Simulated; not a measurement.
How much do the gradients of Y2MgSe4 depend on the method?

Cell: a computed structure from the Materials Project (it need not be an observed phase), taken as it stands.

Space group I-42d (No. 122); a = 8.6072, c = 8.9390 Å.

```csv
site,Wyckoff,site symmetry,x,y,z
Y,8d,.2.,0.1314,0.2500,0.6250
Mg,4a,-4..,0.0000,0.0000,0.0000
Se,16e,1,0.0661,0.1958,0.3121
```

One atom of each set is listed; the run and its k-mesh use a cell of 14 atoms with edges of 7.55, 7.55, 7.55 Å.

First run. The numbers come from a DFT calculation (PBE, plane waves and PAW, scalar-relativistic, 420 eV cutoff, Γ-centred 5×5×5 k-points, Fermi–Dirac smearing 0.02 eV).

```csv
site,V_zz (10²¹ V/m²),η
Y,8.24,0.21
Mg,1.90,0.00
Se,-7.10,0.57
```

Second run. The same atoms and settings, except that the functional is r2SCAN and the cutoff is 500 eV.

Q: Given the first result, estimate the second.

A: 

| site | V_zz | η | change of V_zz |
| --- | --- | --- | --- |
| Y | 8.45 | 0.21 | +0.21 |
| Mg | 1.95 | 0.00 | +0.05 |
| Se | -6.80 | 0.51 | +0.30 |

The largest change of V_zz is on Se, from -7.10 to -6.80. In per cent, |V_zz| changes by +3 on Y, +2 on Mg, -4 on Se (all sites that start above 0.5).

Without spin–orbit coupling (the program notes it for Y) the gradients can shift by some per cent, and by up to a factor of two, as the program warns.

Time and hardware: of two timed runs behind this (inputs of 14 atoms), the shorter took 2 min of wall time and the longer 2.8 min, on one thread of Arm Neoverse V2. Launch command: `dft run input.yaml --threads 1 --pin off --max-ram 2560MiB --backend cpu --events-out ev --progress --plain --runs-dir out`. The hosts were shared, so the times are rough. The program was a development build.
